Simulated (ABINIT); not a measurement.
NaHg2:

```
Hg Na
1.0
     5.02900    0.00000    0.00000
    -2.51450    4.35524    0.00000
     0.00000    0.00000    3.23040
Hg Na
2 1
Cartesian
  2.5145 1.4517 1.6152
  0.0000 2.9035 1.6152
  0.0000 0.0000 0.0000
```

* Program: ABINIT 10.8.3 (patched build)
* Task: single point
* Functional: PBE
* Potentials or basis: JTH PAW PBE v2.0
* Cutoff: 1088 eV
* k mesh: 6 × 6 × 8
* Occupations: fermi-dirac, width 0.05 eV
* Spin: no spin polarisation

On this cell: pressure 2.8 GPa; largest force under 0.003 eV/Å; band gap on the k mesh none (metal or under the smearing width).

The same run follows on a disturbed copy (atoms moved at random, drawn with an rms of 0.05 Å):

```xyz
3
Lattice="5.0290 0.0000 0.0000 -2.5145 4.3552 0.0000 0.0000 0.0000 3.2304" Properties=species:S:1:pos:R:3 pbc="T T T"
Hg    2.5676    1.5055    1.6969
Hg    0.0128    2.9166    1.5661
Na   -0.0176    0.0441    0.0193
```

Question: What changes?

Answer: The energy (extrapolated to zero smearing) moves by +2.6 meV/atom; pressure 2.9 GPa; largest force 0.271 eV/Å; band gap on the k mesh none (metal or under the smearing width).

Forces on the atoms (eV/Å):
```
Hg  -0.222 -0.155  0.008
Hg   0.147  0.177 -0.008
Na   0.075 -0.021  0.000
```

Stress tensor (GPa, compression positive):
```
 3.64  0.38 -0.03
 0.38  2.93 -0.03
-0.03 -0.03  2.03
```

Run times: of two timed runs behind this (PBE single point; inputs of 3 atoms), the shorter took 2.6 min of wall time and the longer 26 min, on one thread of Intel Xeon 6975P-C (Granite Rapids). Launch command: `abinit run.abi > log 2>&1`. The hosts were shared with other jobs, which can slow a run.
